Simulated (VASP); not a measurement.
Crystal: LiMnAs.

```
CELL_PARAMETERS angstrom
4.26300 0.00000 0.00000
0.00000 4.26300 0.00000
0.00000 0.00000 6.17900
ATOMIC_POSITIONS crystal
As 0.50000 0.00000 0.24200
As 0.00000 0.50000 0.75800
Mn 0.50000 0.50000 0.00000
Mn 0.00000 0.00000 0.00000
Li 0.50000 0.50000 0.50000
Li 0.00000 0.00000 0.50000
```

```yaml
Program: VASP 6.6.1
Task: relaxation of cell and atoms
Functional: PBE
Potentials_or_basis: VASP PAW PBE potentials, release 64 (As, Mn_pv, Li_sv)
Cutoff: 600 eV
k_mesh: 5 × 5 × 4
Occupations: fermi-dirac, width 0.05 eV
Spin: collinear spin, antiferromagnetic start
Starting_moments: "[0.0, 0.0, 4.0, -4.0, 0.0, 0.0] μB"
Hubbard_terms: Mn d U = 5 eV
```

At the start: pressure 3.7 GPa; volume 18.72 Å³/atom.

Task: Where does the relaxation end?

Result: Over 7 steps the energy falls by 17.1 meV/atom and the volume is 19.84 Å³/atom (+6.0 %); space group P4/nmm (No. 129, to 0.05 Å); moment 0.00 μB per cell.

The path:
| step | energy change (eV) | largest force (eV/Å) | pressure (GPa) | volume (Å³) |
| --- | --- | --- | --- | --- |
| 1 | 0.0000 | 0.6122 | 3.70 | 112.29 |
| 2 | -0.1000 | 0.0683 | -0.03 | 119.46 |
| 3 | -0.1000 | 0.0554 | -0.12 | 119.66 |
| 4 | -0.1014 | 0.0438 | -0.09 | 119.47 |
| 5 | -0.1025 | 0.0194 | 0.00 | 119.07 |
| 6 | -0.1025 | 0.0202 | -0.01 | 119.08 |
| 7 | -0.1025 | 0.0092 | 0.00 | 119.05 |

Final structure:
```yaml
crystal:
  lattice:
    - [4.37325, 0.00000, 0.00000]
    - [0.00000, 4.37325, 0.00000]
    - [0.00000, 0.00000, 6.22485]
  atoms:
    - { symbol: As, position: [0.50000, 0.00000, 0.24857] }
    - { symbol: As, position: [0.00000, 0.50000, 0.75143] }
    - { symbol: Mn, position: [0.50000, 0.50000, 0.00000] }
    - { symbol: Mn, position: [0.00000, 0.00000, 0.00000] }
    - { symbol: Li, position: [0.50000, 0.50000, 0.50000] }
    - { symbol: Li, position: [0.00000, 0.00000, 0.50000] }
```

Caveat: the cutoff is under 1.25 times the usual one of these potentials, so pressure, stress and relaxed cells hold a basis-set (Pulay) error; the U is typed as a test and isn't derived for this compound.

The PBE+U cell relaxation behind this (6 atoms in its input) needed 7.6 min (wall time) on one MPI rank of Intel Xeon Platinum 8488C (Sapphire Rapids). Launch command: `mpirun -np 1 vasp_std > vasp.out`. The host was shared with other jobs.
